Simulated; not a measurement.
**Cost of a DFT run on KMg3AlGe3O10F2**

```yaml
crystal:
  lattice:
    - [5.465654, 0.0, 0.0]
    - [2.731973, 4.735171, 0.0]
    - [0.879192, 1.573944, 10.521354]
  atoms:
    - { symbol: K, position: [0.000149, 0.507934, 0.976648] }
    - { symbol: Mg, position: [0.660306, 0.666111, 0.509204] }
    - { symbol: Mg, position: [0.335485, 0.323124, 0.508969] }
    - { symbol: Mg, position: [0.003357, 0.002889, 0.50893] }
    - { symbol: Al, position: [0.333782, 0.908583, 0.771911] }
    - { symbol: Ge, position: [0.666209, 0.240906, 0.776522] }
    - { symbol: Ge, position: [0.667716, 0.089491, 0.231051] }
    - { symbol: Ge, position: [0.334128, 0.75505, 0.230874] }
    - { symbol: O, position: [0.410339, 0.144866, 0.832137] }
    - { symbol: O, position: [0.589634, 0.555871, 0.832179] }
    - { symbol: O, position: [0.577725, 0.867544, 0.163998] }
    - { symbol: O, position: [0.422766, 0.444682, 0.163016] }
    - { symbol: O, position: [0.335242, 0.964039, 0.602936] }
    - { symbol: O, position: [0.664592, 0.298498, 0.604649] }
    - { symbol: O, position: [0.668146, 0.036366, 0.396858] }
    - { symbol: O, position: [0.334676, 0.698014, 0.396706] }
    - { symbol: O, position: [0.00069, 0.966106, 0.831387] }
    - { symbol: O, position: [0.00066, 0.022509, 0.16341] }
    - { symbol: F, position: [0.000396, 0.63986, 0.589287] }
    - { symbol: F, position: [0.994003, 0.367558, 0.409327] }
kpoints:
  mp_grid: { grid: [5, 5, 2] }
scf:
  occupations: { method: fermi_dirac, width: 0.02 }
hamiltonian:
  xc: r2scan
  pseudopotentials: { kind: paw }
output:
  forces: true
  stress: true
  populations: true
  efg:
    quadrupole_moments_barn: { K: 0.0603, Mg: 0.1994, Al: 0.1466, Ge: -0.196, O: -0.02558 }
    contact_densities: true
```

```sh
dft run input.yaml --threads 1 --pin off --max-ram 2560MiB --backend cpu --events-out ev --progress --plain --runs-dir out
```

It runs on 1 thread of Arm Neoverse V1 (aarch64; 8 cores open to the job, memory cap 2.5 GiB, no GPU), a shared host with a load of 0.5 a core.

Q: Estimate the wall time and the peak memory.

A: About 3.7 min of wall time (3.7 min of CPU time) and 1.3 GiB. The run holds 158 valence electrons in 99 bands, about 6861 plane waves a k-point and 26 irreducible k-points, and took 8 SCF iterations. Times on a shared host vary by tens of per cent.
